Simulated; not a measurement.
**AgBr: two-dimensional strain map**

Theory: DFT LDA, scalar-relativistic, plane waves, PAW. Settings: plane waves to 420 eV, k-mesh 10×10×10 (Γ-centred), Gaussian smearing 0.03 eV. No spin polarisation. Energies are free energies at this smearing, counted from the undisturbed cell; pressure is positive in compression.

Zero of the scan (as given, not relaxed at this level; it stands at -4.8 GPa):

```
Ag Br
1.0
     0.00000    2.88605    2.88605
     2.88605    0.00000    2.88605
     2.88605    2.88605    0.00000
Ag Br
1 1
Direct
  0.50000 0.50000 0.50000
  0.00000 0.00000 0.00000
```

The cell is strained by p along both x and y and by q along z, fractional coordinates fixed. Points are written (p, q).

Energy above the undisturbed cell in meV/atom (a dash: not computed):

```
 p \ q  -0.030  -0.015  0.000  0.015  0.030
-0.030   -37.9   -35.5  -30.6  -23.9  -15.7
-0.015   -31.6   -26.3  -18.8   -9.6    0.9
 0.000   -18.1       ?    0.0   11.6   24.3
 0.015     1.0    11.8   24.3   38.2      ?
 0.030    24.6       ?   52.8   69.0      ?
```

Question: Fill in the withheld energies.

Answer: (0.000, -0.015): -10.1; (0.015, 0.030): 53.1; (0.030, -0.015): 37.9; (0.030, 0.030): 86.0.

Run times: 25 of the runs behind this (LDA single point; inputs of 2 atoms) needed 0.9 to 1.9 s of wall time each (median 1.8 s), on one thread (processor not recorded). Launch command: `dft run input.yaml --threads 1 --pin off --max-ram 1228MiB --backend cpu --events-out ev --progress --plain --runs-dir out`. The program was a development build.
